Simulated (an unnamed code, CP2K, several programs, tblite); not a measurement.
Energy against volume for a 5-atom cell of Rb2PdC2 (P-3m1) from a materials database, at fixed shape and fractional coordinates, computed by several methods (PBE and r2SCAN, where shown, with plane waves in the unnamed code); the cell shown is that of r2SCAN. With free coordinates or axes held, a curve is too stiff, and on another method's shape its minimum isn't the method's own volume. Space group P-3m1 (No. 164), trigonal; conventional cell a = 5.382 Å, c = 5.274 Å, 26.46 Å³ an atom. Rb is surrounded by 6 C at 3.15–3.58 Å; Pd is surrounded by 2 C at 2.01 Å; C is surrounded by 1 C at 1.26 Å and 1 Pd at 2.01 Å and 6 Rb at 3.15–3.58 Å. No spin polarisation and no zero-point or thermal motion. Energies count from each curve's lowest point; fits are third-order Birch-Murnaghan.

```cif
data_structure
_symmetry_space_group_name_H-M 'P-3m1'
_symmetry_Int_Tables_number 164
_cell_length_a 5.3820
_cell_length_b 5.3820
_cell_length_c 5.2740
_cell_angle_alpha 90.000
_cell_angle_beta 90.000
_cell_angle_gamma 120.000
_cell_volume 132.30
loop_
_atom_site_label
_atom_site_type_symbol
_atom_site_symmetry_multiplicity
_atom_site_Wyckoff_symbol
_atom_site_fract_x
_atom_site_fract_y
_atom_site_fract_z
_atom_site_occupancy
Rb1 Rb 2 d 0.33333 0.66667 0.28306 1
Pd1 Pd 1 a 0.00000 0.00000 0.00000 1
C1 C 2 c 0.00000 0.00000 0.61961 1
```

light PBE (260 eV, its own mesh), on the shape of the cell shown:
```
V (Å³/atom)  E (meV/atom)
     24.343         68.21
     25.401         40.51
     26.459         16.10
     27.518          0.00
     28.576         25.12
     29.634         31.18
```
The points scatter about a smooth fit, as a low cutoff and a light mesh can make them, so no fit is quoted.

**Question.** PBE/SZV (CP2K), on the shape of the cell shown, gives
```tsv
V (Å³/atom)	E (meV/atom)
23.284	209.10
24.872	89.84
26.459	25.09
28.047	0.00
29.634	4.19
```
This method gives a far smaller gap than DFT in a full basis, or none.
What equilibrium volume and bulk modulus follow?

**Answer.** V₀ = 28.56 Å³ an atom and B₀ = 48 GPa.

**Question.** GFN2-xTB (tblite), on the shape of the cell shown, as a cluster of 40 atoms at the zone centre, gives
```
V (Å³/atom)  E (meV/atom)
     23.284         66.68
     24.872         16.90
     26.459          0.00
     28.047          7.25
     29.634         32.40
```
What equilibrium volume and bulk modulus follow?

**Answer.** V₀ = 26.70 Å³ an atom and B₀ = 39 GPa.

PBE/DZVP (CP2K), on the shape of the cell shown:

| V (Å³/atom) | E (meV/atom) |
| --- | --- |
| 23.284 | 101.84 |
| 24.872 | 29.67 |
| 26.459 | 0.00 |
| 28.047 | 1.68 |
| 29.634 | 26.36 |

V₀ = 27.14 Å³ an atom and B₀ = 47 GPa.

**Question.** PBE, on the shape of its own relaxed cell, gives
```tsv
V (Å³/atom)	E (meV/atom)
25.663	16.11
26.482	3.89
27.301	0.00
28.120	3.22
28.939	12.53
```
What equilibrium volume and bulk modulus follow?

**Answer.** V₀ = 27.32 Å³ an atom and B₀ = 46 GPa.

Spin-orbit coupling is left out.

Wall-clock times, where recorded: PBE single point in the unnamed code (11 runs, 5 atoms), 0.61 to 2.9 s each on 2 threads. They ran on Arm Neoverse V1. The times give a sense of scale. The hosts were shared with other jobs. The unnamed code was a development build.
